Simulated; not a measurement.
# MoPt₂: course of a relaxation

All numbers below come from DFT PBEsol, scalar-relativistic, plane waves, PAW. Run with 420 eV cutoff, 14×10×6 k-mesh, Gaussian smearing of 0.10 eV, no spin polarisation.

What was changed: uniaxial strain along a, with b, c and atoms relaxed: +3.0 %.

Spin–orbit coupling is left out, which can shift energies with elements as heavy as these.

Command:

```bash
dft run input.yaml --threads 1 --pin off --max-ram 2560MiB --backend cpu --events-out ev --progress --plain --runs-dir out
```

Input:

```yaml
crystal:
  lattice:
    - [2.8271273612, 0.0, 0.0]
    - [0.0, 3.9034414756, 0.0]
    - [0.0, 0.0, 8.2010577278]
  atoms:
    - { symbol: Mo, position: [0.0, 0.0, 0.0] }
    - { symbol: Mo, position: [0.5, 0.5, 0.5] }
    - { symbol: Pt, position: [0.5, 0.5, 0.8365552093] }
    - { symbol: Pt, position: [0.0, 0.0, 0.6634447907] }
    - { symbol: Pt, position: [0.0, 0.0, 0.3365552093] }
    - { symbol: Pt, position: [0.5, 0.5, 0.1634447907] }
basis:
  ecutwfc: 420
kpoints:
  mp_grid: { grid: [14, 10, 6] }
hamiltonian:
  xc: pbesol
scf:
  occupations: { method: gaussian, width: 0.1 }
output:
  forces: true
  stress: true
  eigenvalues: true
relax:
  adjacent_minimum: "off"
  f_tol: 0.008
  max_steps: 40
  cell: { stress_tol: 0.015, fix: [a, angles] }
```

F is the free energy. Steps run on the plane waves of an earlier cell, but the last one, and at times one on the way, on a freshly chosen basis, so a repeated geometry can differ a little in energy. The held parts of the cell keep their stress, so P needn't end at zero.

Steps:

| step | F − F(1) (eV) | largest force component (eV/Å) | V (Å³/atom) | P (GPa) |
| --- | --- | --- | --- | --- |
| 1 | 0.0000 | 0.086 | 15.084 | -3.59 |
| 2 | 0.0040 | 0.190 | 14.990 | -1.83 |
| 3 | -0.0098 | 0.017 | 15.055 | -3.10 |
| 4 | -0.0099 | 0.004 | 15.048 | -2.96 |
| 5 | -0.0099 | 0.000 | 15.049 | -2.97 |
| 6 | -0.0098 | 0.000 | 15.049 | -2.97 |

Relaxed structure:

```yaml
crystal:
  lattice:
    - [2.82713, 0.00000, 0.00000]
    - [0.00000, 3.86902, 0.00000]
    - [0.00000, 0.00000, 8.25483]
  atoms:
    - { symbol: Mo, position: [0.00000, 0.00000, 0.00000] }
    - { symbol: Mo, position: [0.50000, 0.50000, 0.50000] }
    - { symbol: Pt, position: [0.50000, 0.50000, 0.83649] }
    - { symbol: Pt, position: [0.00000, 0.00000, 0.66351] }
    - { symbol: Pt, position: [0.00000, 0.00000, 0.33649] }
    - { symbol: Pt, position: [0.50000, 0.50000, 0.16351] }
```

It takes space group Immm (No. 71, orthorhombic). Conventional cell: a = 2.827 Å, b = 3.869 Å, c = 8.255 Å, α = 90.00°, β = 90.00°, γ = 90.00°. Around Mo (site symmetry mmm) lie 10 Pt at 2.75 to 2.78 Å and 2 Mo at 2.83 Å. Pt (site symmetry mm2) has 7 Pt at 2.70 to 2.83 Å and 5 Mo at 2.75 to 2.78 Å as nearest neighbours.

The run converged. It took 5.5 min on 1 thread of Arm Neoverse V1 (shared host), peak memory 0.88 GiB.